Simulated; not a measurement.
# CaMgAsO4F: what a change does to the field gradients

Base: a COD entry, ions relaxed with r2SCAN at fixed cell.

```yaml
crystal:
  lattice:
    - [3.34400, -4.47200, 0.00000]
    - [3.34400, 4.47200, 0.00000]
    - [-2.76993, 0.00000, 6.47716]
  atoms:
    - { symbol: Ca, position: [0.33611, 0.67102, 0.75097] }
    - { symbol: Ca, position: [0.67102, 0.33611, 0.25097] }
    - { symbol: Mg, position: [0.00357, 0.00356, 0.50097] }
    - { symbol: Mg, position: [0.00356, 0.00357, 0.00097] }
    - { symbol: As, position: [0.68235, 0.32478, 0.75098] }
    - { symbol: As, position: [0.32478, 0.68235, 0.25098] }
    - { symbol: O, position: [0.74449, 0.61985, 0.92447] }
    - { symbol: O, position: [0.61985, 0.74449, 0.42447] }
    - { symbol: O, position: [0.10471, 0.67496, 0.38085] }
    - { symbol: O, position: [0.67496, 0.10471, 0.88085] }
    - { symbol: O, position: [0.90242, 0.33217, 0.62111] }
    - { symbol: O, position: [0.33217, 0.90242, 0.12111] }
    - { symbol: O, position: [0.38728, 0.26261, 0.57749] }
    - { symbol: O, position: [0.26261, 0.38728, 0.07749] }
    - { symbol: F, position: [0.08557, 0.92155, 0.75097] }
    - { symbol: F, position: [0.92155, 0.08557, 0.25097] }
```

Atoms are numbered from 1 in the order listed; like atoms form one site, named after its first atom.

Level of theory: DFT, r2SCAN, plane waves and PAW, scalar-relativistic, 500 eV cutoff, Γ-centred 4×4×4 k-points, Fermi–Dirac smearing 0.02 eV.

Problem. Variant: atom 3 (Mg) moved by 0.05 Å along (0.028, -0.041, 0.003) Å. What happens to the gradients (10²¹ V/m²)?

Solution. 

| site | atoms | V_zz base | η base | V_zz variant | η variant |
| --- | --- | --- | --- | --- | --- |
| Ca1 | 1 | 4.81 | 0.25 | 4.81 | 0.24 |
| Ca2 | 2 | 4.81 | 0.25 | 4.82 | 0.26 |
| Mg3 | 3 | -1.38 | 0.52 | -1.35 | 0.54 |
| Mg4 | 4 | -1.38 | 0.52 | -1.38 | 0.52 |
| As5 | 5 | 1.38 | 0.88 | 1.37 | 0.91 |
| As6 | 6 | 1.38 | 0.88 | 1.43 | 0.87 |
| O8 | 8 | 12.20 | 0.02 | 12.30 | 0.02 |
| O13 | 13 | 12.20 | 0.02 | 12.10 | 0.03 |
| O9 | 9 | 12.39 | 0.04 | 12.29 | 0.04 |
| O10 | 10 | 12.39 | 0.04 | 12.41 | 0.04 |
| O11 | 11 | 12.39 | 0.04 | 12.50 | 0.04 |
| O12 | 12 | 12.39 | 0.04 | 12.38 | 0.04 |
| F15 | 15 | -3.56 | 0.57 | -3.55 | 0.62 |
| F16 | 16 | -3.56 | 0.57 | -3.57 | 0.53 |

The largest change of V_zz is on O11, from 12.39 to 12.50. The whole tensor moves most on As5, by 0.25 along its most changed direction. In per cent, |V_zz| changes by 0 on Ca, -2 to 0 on Mg, -1 to +4 on As, -1 to +1 on O, 0 on F (all sites that start above 0.5). The table leaves out 2 of the 16 sites, with |V_zz| up to 12.21; their tensors move by 0.07 at most along any direction. The statements above cover all sites. The number of symmetry-distinct sites goes from 6 to 16.

For the variant: The atoms aren't relaxed after the move (largest force 0.4 eV/Å).

Of two timed runs behind this (inputs of 16 atoms), the shorter took 42 s of wall time and the longer 1.7 min, on 4 threads of Arm Neoverse V1. Launch command: `dft run input.yaml --threads 4 --pin off --max-ram 8192MiB --backend cpu --events-out ev --progress --plain --runs-dir out`. The hosts were shared with other jobs. The program was a development build.
